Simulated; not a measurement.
# CaBi₃: what symmetry allows forces and stress to be

```yaml
crystal:
  lattice:
    - [4.97206, 0.00000, 0.00000]
    - [0.00000, 4.97206, 0.00000]
    - [0.00000, 0.00000, 4.97206]
  atoms:
    - { symbol: Ca, position: [0.50000, 0.53017, 0.50000] }
    - { symbol: Bi, position: [0.50000, 0.00000, 0.00000] }
    - { symbol: Bi, position: [0.00000, 0.50000, 0.00000] }
    - { symbol: Bi, position: [0.00000, 0.00000, 0.50000] }
```

These are results of DFT PBE, scalar-relativistic, plane waves, PAW, not measurements.

Plane waves to 420 eV, a k mesh through Γ of 8×8×8 on the computed 4-atom cell and Gaussian smearing (0.10 eV); no spin polarisation.

This distorted cell has space group P4mm, with 8 operations.

Task: Without a calculation: in which directions can each atom feel a force?

Result: A force must be left unchanged by every operation that keeps its atom in place, so it lies in the space that those operations leave fixed. Atoms that the group maps onto each other feel forces of one size.
```tsv
atom	site symmetry	operations at the site	equivalent to atom	allowed force (Cartesian)
Ca1	4mm	8	1	along (0.00, 1.00, 0.00)
Bi2	2mm.	4	2	along (0.00, 1.00, 0.00)
Bi3	4mm	8	3	along (0.00, 1.00, 0.00)
Bi4	2mm.	4	2	along (0.00, 1.00, 0.00)
```

That leaves 3 independent force components of 12, tied by 1 condition that the forces sum to zero, so 2 remain. A relaxation in this cell that keeps the symmetry moves the atoms in these directions alone.

Task: And the stress tensor?

Result: It must be invariant under the point group, which leaves 2 independent components: yz, xz, xy vanish; xx = zz.

Task: Do the computed values obey this?

Result: Yes. Forces (eV/Å):
```
Ca1  0.000 -0.366  0.000
Bi2  0.000  0.182  0.000
Bi3  0.000  0.002  0.000
Bi4  0.000  0.182  0.000
```

Stress (GPa, compression positive, xx yy zz yz xz xy): 0.91 0.91 0.91 0.00 0.00 0.00. The program imposes the same operations on density, forces and stress, so this confirms the analysis and is no independent test of the calculation.

Spin–orbit coupling is left out, which can shift energies with elements as heavy as these.

Timing: the PBE single point behind this (4 atoms in its input) took 49 s of wall time on one thread (processor not recorded). The program was a development build.
